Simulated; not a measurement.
# NaMgF3 (Pm-3m): relaxation of cell and atoms with PBEsol

Aim: the relaxation of cell and atoms of NaMgF3 with PBEsol.

Everything below comes from runs of the program. Logs are shortened: lines on timing, memory, paths and dates and some standing lists are left out, and cuts for length are marked.

## Step 1: The structure

Symmetry: Pm-3m, No. 221, cubic system. The conventional cell has a = 3.951 Å, b = 3.951 Å, c = 3.951 Å, α = 90.00°, β = 90.00°, γ = 90.00°. Mg (site symmetry m-3m) has 6 F at 1.98 Å as nearest neighbours. Na (site symmetry m-3m) is surrounded by 12 F at 2.79 Å. Around F (site symmetry 4/mmm) lie 2 Mg at 1.98 Å.

The cell comes from a database or a generator and needn't be the stable form of this composition.

## Step 2: Relaxation of cell and atoms, PBEsol

input.yaml reads:

```yaml
crystal:
  lattice:
    - [3.950839, 0.0, 0.0]
    - [0.0, 3.950839, 0.0]
    - [0.0, 0.0, 3.950839]
  atoms:
    - { symbol: Mg, position: [0.5, 0.5, 0.5] }
    - { symbol: Na, position: [0.0, 0.0, 0.0] }
    - { symbol: F, position: [0.0, 0.5, 0.5] }
    - { symbol: F, position: [0.5, 0.0, 0.5] }
    - { symbol: F, position: [0.5, 0.5, 0.0] }
hamiltonian:
  xc: pbesol
  pseudopotentials: { kind: paw }
kpoints:
  mp_grid: { grid: [7, 7, 7] }
scf:
  occupations: { method: fermi_dirac, width: 0.05 }
output:
  forces: true
  stress: true
  eigenvalues: true
  write_density: true
  write_potential: true
  elf: true
  volumetric_format: npy
relax:
  f_tol: 0.01
  max_steps: 40
  cell: { stress_tol: 0.05 }
```

Potentials or basis: built-in PAW.

Command:

```console
$ dft run input.yaml --threads 2 --pin off --max-ram 5632MiB --backend cpu --events-out ev --progress --plain --runs-dir out
```

Log:

```text
Warning: RAYON_NUM_THREADS=2 ignored (pool sized by the plan → 2); use --threads N
Engine: dft, x86_64-unknown-linux-gnu
Pseudopotentials: kind: paw
Pseudopotential: Mg, paw, valence charge 10, recommended cutoff 420 eV (normal), Mg.paw
Pseudopotential: Na, paw, valence charge 9, recommended cutoff 420 eV (normal), Na.paw
Pseudopotential: F, paw, valence charge 7, recommended cutoff 420 eV (normal), F.paw
Functional definition: PBEsol
  exchange = pbesol_x
  correlation = pbesol_c
Crystal: 5 atoms, lattice volume = 61.669 Å³
Basis set: ecut = 420 eV, 1213 PW (Γ), exchange–correlation on 54×54×54 points (8 copies of the dense FFT grid, shifted against one another)
Bands: 25, of which v1, the nominal top of the filled ones, is band 20 counted from 1 (19 counted from 0)
Symmetry: 48 space group operations
Space group: Pm-3m (ITA 221), of the structure as read, at distance tolerance 4.0e-5 Å
k-points: 20 of 343
Non-local potential: Mg, projectors of the file, l = 0: 3, l = 1: 2, l = 2: 1
Non-local potential: Na, projectors of the file, l = 0: 3, l = 1: 2, l = 2: 1
Non-local potential: F, projectors of the file, l = 0: 2, l = 1: 2, l = 2: 1
PAW form: soft (Blöchl's): semilocal exchange-correlation on the pseudo side does not see the compensation charge
PAW frozen core: Mg, regenerated for the run's functional, and the local potential with it (the file was generated under x = pbe(κ = 0.804, μ = 0.2195149727645171), c = pbe(β = 0.06672455060314922))
PAW frozen core: Na, regenerated for the run's functional, and the local potential with it (the file was generated under x = pbe(κ = 0.804, μ = 0.2195149727645171), c = pbe(β = 0.06672455060314922))
PAW frozen core: F, regenerated for the run's functional, and the local potential with it (the file was generated under x = pbe(κ = 0.804, μ = 0.2195149727645171), c = pbe(β = 0.06672455060314922))
PAW one-centre angular grid: Mg, 110 points (default); XC on 64 Gauss nodes
PAW one-centre angular grid: Na, 110 points (default); XC on 64 Gauss nodes
PAW one-centre angular grid: F, 110 points (default); XC on 64 Gauss nodes
Initial density: superposition of atomic densities (neutral atoms: chi_scale 0, normalization atom), corrected by the library's trained network
Initial wavefunctions: pseudopotential atomic-orbital guess
Functional: x = pbesol(κ = 0.804, μ = 0.12345679012345678), c = pbesol(β = 0.046)
SCF iter   1: F=—  HF=-5796.809734 eV  |F-HF|=—  |Δ(HF+E_count)|=         —  Δρ=1.32e-2  dr2=6.55e-2  ethr=1.77e-3  ⟨swp⟩=6.0  Hψ=2312  notcnv=0
preconditioner: auto → Resta (q_TF=auto, 2.538 Å⁻¹)  ε∞=2.6  [insulator: Δε(μ)=5.701 eV  Ē_g=20.779 eV  σ=0.050 eV  W_gap=1.00  n_scr=18 (ndim 8)  ℏωp=25.9 eV  f_vac=0.129  D(μ)=0.00/eV (n_scr^D=0)  ε∞_Penn≈2.6]
SCF iter   2: F=—  HF=-5796.788915 eV  |F-HF|=—  |Δ(HF+E_count)|=   2.08e-2  Δρ=2.34e-3  dr2=1.03e-3  ethr=1.64e-4  ⟨swp⟩=2.1  Hψ=984  notcnv=0  defer=20
SCF iter   3: F=—  HF=-5796.788572 eV  |F-HF|=—  |Δ(HF+E_count)|=   3.43e-4  Δρ=6.73e-4  dr2=1.52e-4  ethr=2.57e-6  ⟨swp⟩=2.0  Hψ=768  notcnv=0  defer=20
SCF iter   4: F=—  HF=-5796.788610 eV  |F-HF|=—  |Δ(HF+E_count)|=   3.76e-5  Δρ=1.73e-4  dr2=1.06e-5  ethr=3.79e-7  ⟨swp⟩=2.6  Hψ=780  notcnv=0  defer=20
SCF iter   5: F=—  HF=-5796.788564 eV  |F-HF|=—  |Δ(HF+E_count)|=   4.58e-5  Δρ=3.58e-5  dr2=4.70e-7  ethr=2.64e-8  ⟨swp⟩=2.0  Hψ=868  notcnv=0  defer=20
SCF iter   6: F=-5796.788564 eV  HF=-5796.788564 eV  |F-HF|=5.20e-8  |Δ(HF+E_count)|=   1.17e-7  Δρ=1.28e-5  dr2=8.30e-8  ethr=2.50e-10  ⟨swp⟩=11.6  Hψ=3619  notcnv=0
SCF 1 converged in 6 iterations: F = -5796.788564 eV  dr2 = 8.30e-8
relax step   1: F+E_penalty+E_count = -5796.78856399 eV  Δ(F+E_penalty+E_count) = +0.000e0 eV  max|allowed force component| = 3.777e-29 eV/Å  Δτ_max = 0.0000 Å  P = -2.294 GPa  Ω = 61.669 Å³  (6 SCF iters, dr2 threshold 1.00e-7 eV, accepted)
Crystal: 5 atoms, lattice volume = 60.896 Å³
Initial density: handed on by an earlier stage of this run
Initial wavefunctions: those handed on with the density
iter 1 solved again at ethr=1.56e-6 eV; its pass at ethr=3.10e-3 eV (dr2=6.22e-4 eV) is discarded
SCF iter   1: F=—  HF=-5796.800694 eV  |F-HF|=—  |Δ(HF+E_count)|=         —  Δρ=9.65e-4  dr2=6.09e-4  ethr=1.56e-6  ⟨swp⟩=1.7  Hψ=2526  notcnv=0
preconditioner: auto → Resta (q_TF=auto, 2.544 Å⁻¹)  ε∞=2.5  [insulator: Δε(μ)=5.915 eV  Ē_g=20.988 eV  σ=0.050 eV  W_gap=1.00  n_scr=18 (ndim 8)  ℏωp=26.1 eV  f_vac=0.122  D(μ)=0.00/eV (n_scr^D=0)  ε∞_Penn≈2.5]
[... 36 lines left out ...]
SCF iter   3: F=—  HF=-5796.804013 eV  |F-HF|=—  |Δ(HF+E_count)|=   1.64e-6  Δρ=3.62e-5  dr2=8.16e-7  ethr=1.18e-8  ⟨swp⟩=2.0  Hψ=800  notcnv=0
SCF iter   4: F=—  HF=-5796.804013 eV  |F-HF|=—  |Δ(HF+E_count)|=   2.37e-7  Δρ=1.17e-5  dr2=7.10e-8  ethr=2.04e-9  ⟨swp⟩=2.1  Hψ=725  notcnv=0
SCF iter   5: F=-5796.804013 eV  HF=-5796.804013 eV  |F-HF|=5.12e-9  |Δ(HF+E_count)|=   2.67e-9  Δρ=3.98e-6  dr2=4.52e-9  ethr=1.72e-10  ⟨swp⟩=7.0  Hψ=2727  notcnv=0
SCF 5 converged in 5 iterations: F = -5796.804013 eV  dr2 = 4.52e-9
relax step   5: F+E_penalty+E_count = -5796.80401283 eV  Δ(F+E_penalty+E_count) = -5.553e-4 eV  max|allowed force component| = 4.670e-29 eV/Å  Δτ_max = 0.0000 Å  P = +0.001 GPa  Ω = 59.652 Å³  energy of the carried Pulay correction = +4.893e-4 eV  (5 SCF iters, dr2 threshold 6.89e-8 eV, accepted)
iter 1 solved again at ethr=2.31e-8 eV; its pass at ethr=3.10e-3 eV (dr2=9.24e-6 eV) is discarded
SCF iter   1: F=—  HF=-5796.803205 eV  |F-HF|=—  |Δ(HF+E_count)|=         —  Δρ=4.78e-5  dr2=2.99e-7  ethr=2.31e-8  ⟨swp⟩=4.0  Hψ=3779  notcnv=0
preconditioner: auto → Resta (q_TF=auto, 2.552 Å⁻¹)  ε∞=2.5  [insulator: Δε(μ)=6.028 eV  Ē_g=21.163 eV  σ=0.050 eV  W_gap=1.00  n_scr=18 (ndim 8)  ℏωp=26.3 eV  f_vac=0.118  D(μ)=0.00/eV (n_scr^D=0)  ε∞_Penn≈2.5]
SCF iter   2: F=—  HF=-5796.803228 eV  |F-HF|=—  |Δ(HF+E_count)|=   2.24e-5  Δρ=2.32e-5  dr2=1.25e-7  ethr=7.47e-10  ⟨swp⟩=2.2  Hψ=961  notcnv=0
SCF iter   3: F=—  HF=-5796.803228 eV  |F-HF|=—  |Δ(HF+E_count)|=   2.01e-8  Δρ=1.41e-5  dr2=2.80e-8  ethr=3.14e-10  ⟨swp⟩=2.0  Hψ=736  notcnv=0
SCF iter   4: F=—  HF=-5796.803228 eV  |F-HF|=—  |Δ(HF+E_count)|=   1.54e-8  Δρ=3.45e-6  dr2=2.07e-9  ethr=7.01e-11  ⟨swp⟩=2.0  Hψ=877  notcnv=0
SCF iter   5: F=—  HF=-5796.803228 eV  |F-HF|=—  |Δ(HF+E_count)|=   2.11e-9  Δρ=1.87e-6  dr2=7.58e-10  ethr=5.18e-12  ⟨swp⟩=2.0  Hψ=600  notcnv=0
SCF iter   6: F=—  HF=-5796.803228 eV  |F-HF|=—  |Δ(HF+E_count)|=  4.87e-10  Δρ=5.48e-7  dr2=6.87e-11  ethr=1.89e-12  ⟨swp⟩=2.0  Hψ=783  notcnv=0
SCF iter   7: F=-5796.803228 eV  HF=-5796.803228 eV  |F-HF|=9.09e-12  |Δ(HF+E_count)|=  1.09e-11  Δρ=2.26e-7  dr2=1.24e-11  ethr=1.00e-12  ⟨swp⟩=5.2  Hψ=2072  notcnv=0
SCF 6 converged in 7 iterations: F = -5796.803228 eV  dr2 = 1.24e-11
relax step   6: F+E_penalty+E_count = -5796.80322775 eV  Δ(F+E_penalty+E_count) = +7.851e-4 eV  max|allowed force component| = 1.081e-28 eV/Å  Δτ_max = 0.0000 Å  P = -0.010 GPa  Ω = 59.652 Å³  stress off target by 9.51e-3 GPa  SCF on the basis re-selected at this cell (its energy is not comparable with the rows above)  (7 SCF iters)
basis re-selected at this cell: Δ(F+E_penalty+E_count) = +7.851e-4 eV, ΔP = -0.011 GPa vs the last step (what re-selecting the basis moved, of the pressure what is left beyond the Pulay correction that the steps carried, after the strain that the cell walked since its last selection, with what the two solves' SCF thresholds leave and, on support functions, any second-order correction that the steps lacked; it is no measure of the basis error at this ecutwfc). This SCF's stress stands 9.51e-3 GPa from its target on what of the cell is left free (relax.cell.stress_tol is 5.00e-2 GPa) and its largest allowed force component is 1.08e-28 eV/Å (relax.f_tol is 1.00e-2 eV/Å): within both
SCF converged after 7 iterations
Free energy (F): -5796.803228 eV
Harris-Foulkes:  -5796.803228 eV  (|F-HF|=9.09e-12)
Internal energy: -5796.803228 eV  (E = F + TS)
E sigma→0 (E₀):  -5796.803228 eV
Fermi energy:    4.802802 eV
--- Per-component energies (eV) ---
  E_band       = -653.375030
  E_kinetic    = 820.386771
  E_local      = -4455.882255  (includes V_loc(G=0)·N_el)
  E_nonlocal   = 432.765324
  E_hartree    = 1603.117867
  E_xc         = -305.429402
  E_vxc        = -394.314937  (∫ρ·V_xc dr)
  E_paw        = -1115.613537  (= ΣΔE_a)
  E_vpaw       = -262.571639  (= ΣTr[D̂ρ^β])
  E_aug_tail   = 0.006025  (compensation charges beyond the density's cutoff)
  E_ewald      = -2776.394905
  E_core_change = 0.240884  (= ΣΔE_core)
  E_smearing   = -0.000000  (= −TS)
  E_closure    = -0.000000  (closes the sum)
  Σ components = -5796.803228   (vs F -5796.803228, Δ=0.00e0)
--- Forces (eV/Å), atoms counted from 1 ---
  atom   1  Mg    -0.00000000     0.00000000     0.00000000
  atom   2  Na     0.00000000    -0.00000000    -0.00000000
  atom   3  F      0.00000000    -0.00000000     0.00000000
  atom   4  F      0.00000000     0.00000000     0.00000000
  atom   5  F     -0.00000000    -0.00000000     0.00000000
  max |Σ_I F_I| component: 4.13e-29 eV/Å
--- Stress (GPa, compression-positive) ---
       -0.009511      -0.000000      -0.000000
       -0.000000      -0.009511       0.000000
       -0.000000       0.000000      -0.009511
  P = ⅓ Tr σ = -0.0095 GPa (-0.095 kbar)
--- Band table (eV; the first three rows and the last of 20) ---
  k-point 0: bands = ["-68.3205", "-46.2095", "-35.2828", "-35.2828", "-35.2828", "-18.5392", "-18.2792", "-18.2792", "-18.2792", "-17.7115", "-17.7115", "-1.0148", "-1.0148", "-1.0148", "1.0452", "1.0452", "1.0452", "1.2689", "1.2689", "1.2689", "7.7141", "15.2108", "15.2108", "15.2795", "17.3018"]
  k-point 1: bands = ["-68.3205", "-46.2095", "-35.2847", "-35.2827", "-35.2827", "-18.5334", "-18.2789", "-18.2789", "-18.2534", "-17.7298", "-17.7097", "-0.9827", "-0.9611", "-0.9611", "0.9975", "0.9975", "1.0050", "1.0480", "1.2360", "1.2360", "8.0654", "14.4310", "15.4602", "15.5063", "17.1133"]
  k-point 2: bands = ["-68.3204", "-46.2093", "-35.2891", "-35.2826", "-35.2826", "-18.5296", "-18.2782", "-18.2782", "-18.1695", "-17.7877", "-17.7057", "-0.8661", "-0.8229", "-0.8229", "0.5422", "0.8372", "0.8372", "0.9146", "1.1994", "1.1994", "8.9785", "13.0801", "16.0787", "16.1249", "16.8439"]
  k-point 19: bands = ["-68.3202", "-46.2086", "-35.2920", "-35.2920", "-35.2920", "-18.3052", "-18.2927", "-18.2927", "-17.9031", "-17.8739", "-17.8739", "-2.2967", "-0.5985", "-0.5580", "-0.5580", "0.4945", "0.4945", "1.6568", "1.6568", "1.6858", "12.1376", "13.8565", "14.4177", "14.4177", "15.4128"]
--- Relaxed structure (4 steps of the walk, 4 accepted, 2 SCFs on fresh bases) ---
  F+E_penalty+E_count = -5796.80322775 eV   max|allowed force component| = 1.081e-28 eV/Å   (the final SCF, on the basis selected at the relaxed cell)
  cell:  # Å, volume = 59.6522 Å³
    - [3.9072882289134516, 1.6450651608307639e-34, -2.8888949165808534e-34]
    - [-3.490748024201865e-34, 3.9072882289134516, 3.209883240645393e-35]
    - [-2.8888949165808534e-34, 3.209883240645393e-35, 3.9072882289134516]
  atoms:
    - { symbol: Mg, position: [0.49999999999999994, 0.49999999999999994, 0.49999999999999994] }
    - { symbol: Na, position: [-2.995931863378584e-36, 2.018445620343615e-36, 6.347313273221084e-38] }
    - { symbol: F, position: [5.585635677945068e-37, 0.49999999999999994, 0.49999999999999994] }
    - { symbol: F, position: [0.49999999999999994, -3.93533422806775e-37, 0.49999999999999994] }
    - { symbol: F, position: [0.49999999999999994, 0.49999999999999994, -3.173656638189898e-38] }
```

Wall time 5.1 s (2 threads of AMD EPYC 7R43 (Zen 3), shared host); peak memory 0.39 GiB.

What came out:

* Free energy: -5796.8032 eV
* Relaxed volume: 11.93 Å³/atom
* Relaxed cell: a = 3.907 Å, b = 3.907 Å, c = 3.907 Å, α = 90.00°, β = 90.00°, γ = 90.00°
* Space group after relaxing (to 0.05 Å): Pm-3m (No. 221)
* Energy gained by relaxing: 2.9 meV/atom
* Ionic steps: 6
* Pressure after relaxing: 0.0 GPa
* Band gap on the k mesh: 6.03 eV, indirect (least direct gap 6.45 eV)

Step by step:
| step | energy change (eV) | largest force (eV/Å) | volume (Å³) |
| --- | --- | --- | --- |
| 1 | 0.0000 | 0.0000 | 61.67 |
| 2 | -0.0118 | 0.0000 | 60.90 |
| 3 | -0.0207 | 0.0000 | 59.78 |
| 4 | -0.0149 | 0.0000 | 59.78 |
| 5 | -0.0154 | 0.0000 | 59.65 |
| 6 | -0.0147 | 0.0000 | 59.65 |

Final structure:
```yaml
crystal:
  lattice:
    - [3.90729, 0.00000, 0.00000]
    - [0.00000, 3.90729, 0.00000]
    - [0.00000, 0.00000, 3.90729]
  atoms:
    - { symbol: Mg, position: [0.50000, 0.50000, 0.50000] }
    - { symbol: Na, position: [0.00000, 0.00000, 0.00000] }
    - { symbol: F, position: [0.00000, 0.50000, 0.50000] }
    - { symbol: F, position: [0.50000, 0.00000, 0.50000] }
    - { symbol: F, position: [0.50000, 0.50000, 0.00000] }
```

Levels at points of the mesh, in eV from the valence-band top:
```csv
k point,band 16,band 17,band 18,band 19,band 20,band 21,band 22,band 23,band 24,band 25
"(0.00, 0.00, 0.00)",-0.64,-0.64,-0.42,-0.42,-0.42,6.03,13.53,13.53,13.59,15.62
```

Caveat: odd divisions of the mesh miss points on the zone boundary, where band edges often lie, so the gap on the mesh can be too wide; the plane-wave basis is chosen anew once the cell has moved, so the energies of steps on either side of that aren't comparable; the pressure holds a Pulay correction of +0.6 GPa for the finite cutoff; the PAW data sets come from PBE, with cores solved anew for the run's functional, which leaves a small shift of forces and pressure.
